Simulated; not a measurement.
# A series in space group Pm-3m

All 4 crystals share space group Pm-3m (No. 221) and the same kinds of sites, 2 atoms in the primitive cell. They are database entries and needn't be the stable phases. The set is a selection: crystals with an unstable lattice, a very soft shear in a metal or doubtful stress slopes were left out. Cells are relaxed by PAW under the functional.

Quantity: elastic moduli (Hill averages, relaxed ions; θ_D from sound speeds over directions). Level: r²SCAN, all-electron LAPW, scalar-relativistic.

| crystal | cell (conventional) | k mesh | smearing (eV) |
| --- | --- | --- | --- |
| MgRh | a = 3.091 Å | 16×16×16 | 0.10 |
| AlRh | a = 2.978 Å | 16×16×16 | 0.05 |
| SrCd | a = 4.044 Å | 10×10×10 | 0.10 |
| TlBr | a = 3.996 Å | 6×6×6 | none |

Task: Rank them by G, lowest first.
A. SrCd
B. TlBr
C. AlRh
D. MgRh

Result: B (10.3 GPa), A (17.3 GPa), D (63.9 GPa), C (115 GPa).

All values:

| crystal | B (GPa) | G (GPa) | C11 (GPa) | C44 (GPa) | ν | θ_D (K) |
| --- | --- | --- | --- | --- | --- | --- |
| MgRh | 127 | 63.9 | 189 | 79.0 | 0.285 | 402 |
| AlRh | 214 | 115 | 351 | 125 | 0.272 | 527 |
| SrCd | 26.9 | 17.3 | 43.7 | 21.4 | 0.235 | 190 |
| TlBr | 24.6 | 10.3 | 42.3 | 8.6 | 0.317 | 123 |

Known limits: responses of metals move with mesh and smearing (MgRh, AlRh, SrCd); no spin-orbit coupling on heavy atoms (TlBr).

Run times: 4 timed runs behind this (r2SCAN elastic-constant; inputs of 2 atoms) took 64 s to 7.1 min of wall time each, on one thread of various AMD EPYC, Arm Neoverse and Intel Xeon processors. Launch command: `dft run input.yaml --threads 1 --pin off --max-ram 2560MiB --backend cpu --events-out ev --progress --plain --runs-dir out`. The hosts were shared, so the times are rough. The program was a development build.
